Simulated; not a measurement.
# NaFeO2 (R-3m): a series of runs

One crystal, NaFeO2, is run at these levels: LDA, PBE+U; tasks: phonons, density of states.

Program: an electronic-structure code. These are calculated values, not measurements. Logs are shortened: lines on timing, memory, paths and dates and some standing lists are left out, and cuts for length are marked.

## Step 1: The crystal as given

It takes space group R-3m (No. 166, trigonal). The conventional cell has a = 3.018 Å, b = 3.018 Å, c = 16.011 Å, α = 90.00°, β = 90.00°, γ = 120.00°. Around Fe (site symmetry -3m) lie 6 O at 2.06 Å. Around Na (site symmetry -3m) lie 6 O at 2.35 Å. Around O (site symmetry 3m) lie 3 Fe at 2.06 Å and 3 Na at 2.35 Å.

The cell is a database's computed one.

## Step 2: Phonons, LDA, collinear spin, ferromagnetic start

input.yaml

```yaml
crystal:
  lattice:
    - [1.5090029946, 0.8712232851, 5.337054717]
    - [-1.5090029946, 0.8712232851, 5.337054717]
    - [0.0, -1.7424465703, 5.337054717]
  atoms:
    - { symbol: Fe, position: [0.5, 0.5, 0.5], spin: 3.0 }
    - { symbol: Na, position: [0.0, 0.0, 0.0] }
    - { symbol: O, position: [0.23486116, 0.23486116, 0.23486116] }
    - { symbol: O, position: [0.76513884, 0.76513884, 0.76513884] }
hamiltonian:
  xc: lda
  pseudopotentials: { kind: paw }
magnetization:
  spin_polarized: true
kpoints:
  mp_grid: { grid: [7, 7, 7] }
scf:
  occupations: { method: fermi_dirac, width: 0.05 }
phonons:
  method: dfpt
```

Potentials or basis: built-in PAW.

Launch:

```console
$ dft run input.yaml --threads 2 --pin off --max-ram 5632MiB --backend cpu --events-out ev --progress --plain --runs-dir out
```

Log:

```text
Warning: RAYON_NUM_THREADS=2 ignored (pool sized by the plan → 2); use --threads N
Engine: dft, x86_64-unknown-linux-gnu
Pseudopotentials: kind: paw
Pseudopotential: Fe, paw, valence charge 16, recommended cutoff 420 eV (normal), Fe.paw
Pseudopotential: Na, paw, valence charge 9, recommended cutoff 420 eV (normal), Na.paw
Pseudopotential: O, paw, valence charge 6, recommended cutoff 420 eV (normal), O.paw
Functional definition: SPW92
  exchange = slater_x
  correlation = pw_c
Crystal: 4 atoms, lattice volume = 42.099 Å³
Basis set: ecut = 420 eV, 809 PW (Γ), exchange–correlation on 80×80×80 points (8 copies of the dense FFT grid, shifted against one another)
Bands: 24, of which v1, the nominal top of the filled ones, is band 19 counted from 1 (18 counted from 0)
Symmetry: 12 space group operations
Space group: R-3m (ITA 166), of the structure as read, at distance tolerance 3.5e-5 Å
Magnetic group: BNS 166.97 (UNI 1327), of the structure as read, at distance tolerance 3.5e-5 Å
k-points: 44 of 343
Non-local potential: Fe, projectors of the file, l = 0: 3, l = 1: 2, l = 2: 3, l = 3: 1
Non-local potential: Na, projectors of the file, l = 0: 3, l = 1: 2, l = 2: 1
Non-local potential: O, projectors of the file, l = 0: 2, l = 1: 2, l = 2: 1
PAW form: soft (Blöchl's): semilocal exchange-correlation on the pseudo side does not see the compensation charge
PAW frozen core: Fe, regenerated for the run's functional, and the local potential with it (the file was generated under x = pbe(κ = 0.804, μ = 0.2195149727645171), c = pbe(β = 0.06672455060314922))
PAW frozen core: Na, regenerated for the run's functional, and the local potential with it (the file was generated under x = pbe(κ = 0.804, μ = 0.2195149727645171), c = pbe(β = 0.06672455060314922))
PAW frozen core: O, regenerated for the run's functional, and the local potential with it (the file was generated under x = pbe(κ = 0.804, μ = 0.2195149727645171), c = pbe(β = 0.06672455060314922))
PAW one-centre angular grid: Fe, 590 points (default); XC on 64 Gauss nodes
PAW one-centre angular grid: Na, 110 points (default); XC on 64 Gauss nodes
PAW one-centre angular grid: O, 110 points (default); XC on 64 Gauss nodes
Initial density: superposition of atomic densities (chi_scale 0.1, normalization cell, long waves kept (reshape's long-wave potential 0.11 eV rms))
Starting moments: Σ|m| = 3 μB on 1 of 4 sites
Initial wavefunctions: pseudopotential atomic-orbital guess
Functional: x = slater, c = lda
SCF 1 converged in 18 iterations: F = -6997.362855 eV  dr2 = 7.52e-9
Initial density: read from a saved state, or passed on in memory by an earlier SCF of this step, an earlier step, the calling program or the single point that the run made first
Starting moments: Σ|m| = 3 μB on 1 of 4 sites; this step starts from the density that it was given
Initial wavefunctions: those read from a saved state, or passed on in memory by an earlier step or the calling program
a single point of the input's cell can leave the moments in the input for a lower state (scf.lower_state_search): this run first made a single point of its cell. This run's own SCFs start from the density of the state that the single point found, with the moments in the input. The single point stayed on the moments in the input.
k-points: 100 of 343 (irreducible under 2 space group operations, time reversal used)
Stability of the state it starts from, as read at its close in the collinear treatment: not read negative (Ritz values of 1 − χ₀K, real part plus size of imaginary part, from 0.76 to 0.83, by its mixing steps under the symmetry group of the SCF that read it); its run was given moments
iter 1 solved again at ethr=2.82e-8 eV; its pass at ethr=3.10e-3 eV (dr2=1.04e-5 eV) is discarded
SCF iter   1: F=—  HF=-6997.362851 eV  |F-HF|=—  |Δ(HF+E_count)|=         —  Δρ=1.24e-6 (↑4.97e-7 ↓1.24e-6)  dr2=1.02e-9  dr2_m=9.06e-11  M=4.286 μB ∫|m|=4.288 μB  β_m=0.65  ethr=2.82e-8  ⟨swp⟩=3.0  Hψ=31517  notcnv=0
eigensolver tolerance schedule: the retry pair's looser diagonalisation over-reported the residual by 10240.62 of it (diagonalisation noise at 0.10 of the residual, at the tolerance the schedule requests for it); recorded, not acted on — ethr = c·dr2/N_el stays at c = 1.0e-1
preconditioner: auto → none  [metal: Δε(μ)=0.020 eV  Ē_g=14.953 eV  σ=0.050 eV  W_gap=0.10  n_scr=2 (ndim 8)  ℏωp=29.7 eV  f_vac=0.048  D(μ)=3.41/eV (n_scr^D=36)]
SCF iter   2: F=—  HF=-6997.362855 eV  |F-HF|=—  |Δ(HF+E_count)|=   3.75e-6  Δρ=1.57e-6 (↑1.57e-6 ↓7.53e-7)  dr2=7.03e-10  dr2_m=3.59e-10  M=4.286 μB ∫|m|=4.288 μB  β_m=0.30  ethr=2.75e-12  ⟨swp⟩=3.1  Hψ=10762  notcnv=0
SCF iter   3: F=—  HF=-6997.362855 eV  |F-HF|=—  |Δ(HF+E_count)|=  2.54e-10  Δρ=7.60e-7 (↑7.06e-7 ↓7.60e-7)  dr2=5.91e-11  dr2_m=1.83e-10  M=4.286 μB ∫|m|=4.288 μB  β_m=0.65  ethr=1.90e-12  ⟨swp⟩=2.0  Hψ=8223  notcnv=0
SCF iter   4: F=—  HF=-6997.362855 eV  |F-HF|=—  |Δ(HF+E_count)|=  5.09e-11  Δρ=2.54e-7 (↑2.54e-7 ↓1.95e-7)  dr2=4.49e-11  dr2_m=6.33e-12  M=4.286 μB ∫|m|=4.288 μB  β_m=0.64  ethr=1.00e-12  ⟨swp⟩=1.5  Hψ=5799  notcnv=0
SCF iter   5: F=—  HF=-6997.362855 eV  |F-HF|=—  |Δ(HF+E_count)|=  5.46e-12  Δρ=9.95e-8 (↑9.54e-8 ↓9.95e-8)  dr2=4.79e-12  dr2_m=1.64e-12  M=4.286 μB ∫|m|=4.288 μB  β_m=0.65  ethr=1.00e-12  ⟨swp⟩=1.3  Hψ=5203  notcnv=0
SCF iter   6: F=—  HF=-6997.362855 eV  |F-HF|=—  |Δ(HF+E_count)|=  2.73e-12  Δρ=6.50e-8 (↑4.04e-8 ↓6.50e-8)  dr2=1.30e-12  dr2_m=7.87e-13  M=4.286 μB ∫|m|=4.288 μB  β_m=0.82  ethr=1.00e-12  ⟨swp⟩=1.0  Hψ=4800  notcnv=0
SCF iter   7: F=-6997.362855 eV  HF=-6997.362855 eV  |F-HF|=9.09e-13  |Δ(HF+E_count)|=  4.55e-12  Δρ=9.18e-8 (↑3.81e-8 ↓9.18e-8)  dr2=2.20e-12  dr2_m=1.50e-12  M=4.286 μB ∫|m|=4.288 μB  ethr=1.00e-12  ⟨swp⟩=3.9  Hψ=17838  notcnv=0
SCF 2 converged in 7 iterations: F = -6997.362855 eV  dr2 = 2.20e-12
DFPT response loops at Γ: preconditioner auto → Kerker (q_TF=auto, 2.670 Å⁻¹) (partly filled bands, converged f_vac=0.048); β = 1.00, the filter's whole step (`scf.mixing.beta` (0.30) is not read by the response loops under this deck's `scf.mixing.preconditioner`; to damp them name `kerker` or `kerker_dos`, under which they read `scf.mixing.beta`, and type it under 1.00, their step now; both keys bind the ground state too); Broyden in place of MSR1
SCF converged after 7 iterations
Magnetization: 4.2862 μB (20.6431 up, 16.3569 down)
Absolute magnetization: 4.2877 μB (∫|ρ↑−ρ↓|, with the PAW one-centre terms)
Spin contamination: 0.0284 ħ² per cell (⟨S²⟩ above its minimum at these occupations)
Per-site moments (μB) at R_I (Å): [(3.418495054724476, 0.848217481533292), (0.009126413970711759, 0.969327456083251), (0.2599924303640619, 0.8482174815332924), (0.2599924303640617, 0.848217481533292)]
Free energy (F): -6997.362855 eV
Harris-Foulkes:  -6997.362855 eV  (|F-HF|=9.09e-13)
Internal energy: -6997.334414 eV  (E = F + TS)
E sigma→0 (E₀):  -6997.348635 eV
Entropy (-TS):   -0.028440 eV (-7.110 meV/atom)
Fermi energy:    9.216603 eV
--- Per-component energies (eV) ---
  E_band       = -522.843390
  E_kinetic    = 806.305407
  E_local      = -4499.878963  (includes V_loc(G=0)·N_el)
  E_nonlocal   = 445.944845
  E_hartree    = 1759.456614
  E_xc         = -297.438558
  E_vxc        = -383.993291  (∫ρ·V_xc dr)
  E_paw        = -1843.967091  (= ΣΔE_a)
  E_vpaw       = -410.140060  (= ΣTr[D̂ρ^β])
  E_aug_tail   = 0.005536  (compensation charges beyond the density's cutoff)
  E_ewald      = -3368.498473
  E_core_change = 0.736269  (= ΣΔE_core)
  E_smearing   = -0.028440  (= −TS)
  E_closure    = 0.000000  (closes the sum)
  Σ components = -6997.362855   (vs F -6997.362855, Δ=0.00e0)
--- Band table (eV; the first three rows and the last of 200) ---
  k-point 0 ↑: bands = ["-80.1806", "-46.5822", "-46.5822", "-46.4745", "-40.7803", "-13.3883", "-13.2181", "-13.2181", "-9.7289", "-8.2905", "2.5150", "3.5340", "3.5340", "5.7369", "5.7369", "6.7941", "6.8415", "7.0369", "7.0369", "9.3919", "9.3919", "12.0994", "15.8909", "18.0142"]
  k-point 1 ↑: bands = ["-80.1798", "-46.5910", "-46.5844", "-46.4732", "-40.7756", "-13.3666", "-13.2743", "-13.2280", "-9.5272", "-8.3003", "2.8001", "3.4099", "3.6557", "5.1977", "5.4836", "6.3587", "6.9083", "7.1395", "7.1519", "8.8767", "9.3023", "13.0441", "16.6826", "18.2012"]
  k-point 2 ↑: bands = ["-80.1779", "-46.6107", "-46.5892", "-46.4702", "-40.7651", "-13.3952", "-13.3155", "-13.2501", "-9.0523", "-8.3177", "3.0758", "3.6245", "3.8666", "3.9439", "5.2744", "6.1468", "6.4726", "6.9920", "7.0945", "8.4742", "9.2446", "14.8844", "17.6274", "18.8684"]
  k-point 99 ↓: bands = ["-76.0722", "-42.5814", "-42.5730", "-42.5478", "-40.7671", "-13.3618", "-13.2616", "-13.2181", "-8.8656", "-8.0347", "4.2887", "4.5902", "5.2927", "6.4735", "6.6942", "7.0632", "9.2199", "9.4575", "10.0146", "11.1947", "11.6664", "15.1769", "15.7168", "18.9497"]
--- Phonons (Γ-DFPT): 6 representative perturbations + reference, on 100 of 343 k-points (Σ response iterations 19) ---
  k mesh reduced under 2 symmetry operations, with k and −k counted as one. Each operation leaves every solved perturbation unchanged. A smaller set is not used because it would not reduce the number of displacements times k-points to solve
  ASR residual: 2.696e-3 → 0.000e0 eV/Å²; symmetrization residual: 4.642e-6 eV/Å²
  ASR residual per site (eV/Å²): 2.70e-3 8.48e-6 4.81e-5 4.81e-5
  Γ frequencies (cm⁻¹): 0.00 0.00 0.00 129.72 129.72 155.82 155.82 256.65 256.65 277.80 427.76 448.55
  non-analytic LO–TO correction: not included (Born effective charges unavailable; polar crystals: no LO–TO splitting at Γ)
```

It took 74 s on 2 threads of Intel Xeon 6975P-C (Granite Rapids), shared host; peak memory 0.85 GiB.

Results:

```yaml
Free_energy: -6997.3629 eV
Band_gap_on_the_k_mesh: none (metal or under the smearing width)
Net_moment: 4.29 μB per cell
Absolute_moment: 4.29 μB per cell
Site_moments: Fe +3.42; Na +0.01; O +0.26 μB
Highest_phonon_frequency_at_Γ: 449 cm⁻¹
```

Levels at points of the mesh, in eV from the Fermi level:
Spin up:
```
           k point  band 17  band 18  band 19  band 20  band 21  band 22  band 23  band 24
(0.00, 0.00, 0.00)    -2.38    -2.18    -2.18     0.18     0.18     2.88     6.67     8.80
```
Spin down:
```csv
k point,band 12,band 13,band 14,band 15,band 16,band 17,band 18,band 19,band 20,band 21
"(0.00, 0.00, 0.00)",-4.03,-4.03,-1.87,-1.72,-1.72,-0.07,-0.07,0.61,2.48,2.48
```

Phonon frequencies in cm⁻¹ (negative: imaginary):
```tsv
q point	frequencies
(0.000, 0.000, 0.000)	0 0 0 130 130 156 156 257 257 278 428 449
```

Caveat: a cell with one magnetic atom can't hold antiferromagnetic order, which such compounds often take; semilocal functionals often make such compounds metallic where correlation or magnetic order opens a gap, which also shifts bond lengths; the PAW data sets come from PBE, with cores solved anew for the run's functional, which leaves a small shift of forces and pressure. With open d or f shells a metallic result of LDA can be an artefact of self-interaction; +U or a hybrid may open a gap.

## Step 3: Density of states, PBE+U, collinear spin, ferromagnetic start

Changes to input.yaml since step 2:

```diff
@@ -11,4 +11,5 @@
 hamiltonian:
-  xc: lda
+  xc: pbe
   pseudopotentials: { kind: paw }
+  hubbard: { sites: [{ species: Fe, l: d, u_eff: 5.0 }] }
 magnetization:
@@ -19,3 +20,7 @@
   occupations: { method: fermi_dirac, width: 0.05 }
-phonons:
-  method: dfpt
+  n_extra_bands: 10
+output:
+  forces: true
+  stress: true
+  eigenvalues: true
+  dos: { projected: false, de: 0.05, nscf_kmesh: { grid: [11, 11, 11] } }
```

Potentials or basis: built-in PAW.

Launch:

```console
$ dft run input.yaml --threads 2 --pin off --max-ram 5632MiB --backend cpu --events-out ev --progress --plain --runs-dir out
```

Wall time 9.8 s (2 threads of Arm Neoverse V1, shared host); peak memory 0.47 GiB.

The run converged. Its results:

```
Free energy            : -7100.4493 eV
Pressure               : 7.4 GPa
Largest force          : 0.203 eV/Å
Band gap on the k mesh : 1.77 eV, indirect (least direct gap 1.94 eV)
Net moment             : 5.00 μB per cell
Absolute moment        : 5.00 μB per cell
Site moments           : Fe +3.97; Na +0.01; O +0.31 μB
```

Forces on the atoms (eV/Å):
```
Fe   0.000  0.000  0.000
Na   0.000  0.000  0.000
O    0.000  0.000  0.203
O    0.000  0.000 -0.203
```

Stress tensor (GPa, compression positive):
```
7.94 0.00 0.00
0.00 7.94 0.00
0.00 0.00 6.44
```

Levels at points of the mesh, in eV from the valence-band top:
Spin up:
```csv
k point,band 19,band 20,band 21,band 22,band 23,band 24
"(0.00, 0.00, 0.00)",-1.28,-0.06,-0.06,3.65,7.34,9.75
```
Spin down:
```tsv
k point	band 13	band 14	band 15	band 16	band 17	band 18	band 19	band 20
(0.00, 0.00, 0.00)	-3.01	-0.95	-0.74	-0.74	2.03	2.03	2.59	3.43
```

States per cell in windows of 1 eV (zero at the valence-band top; states under -8 eV left out):
```csv
from (eV),up,down
-8.0,3.09,0.00
-7.0,1.42,0.00
-6.0,0.00,0.02
-5.0,0.79,1.47
-4.0,0.97,0.97
-3.0,1.56,2.17
-2.0,0.86,1.28
-1.0,1.82,0.10
0.0,0.00,0.00
1.0,0.00,0.33
2.0,0.00,3.22
3.0,0.00,1.45
4.0,0.05,0.02
5.0,0.11,0.07
6.0,0.21,0.14
7.0,0.45,0.33
```

Eigenvalues of the final occupation matrices:
```
  site  spin  trace               eigenvalues
site 1     1   4.99  1.00 1.00 1.00 1.00 1.00
site 1     2   0.81  0.07 0.07 0.07 0.30 0.30
```

Caveat: the magnetic or orbital state may not be the lowest; odd divisions of the mesh miss points on the zone boundary, where band edges often lie, so the gap on the mesh can be too wide; the pressure holds a Pulay correction of +0.6 GPa for the finite cutoff; a cell with one magnetic atom can't hold antiferromagnetic order, which such compounds often take.

(Part 1 of 2 ends here.)
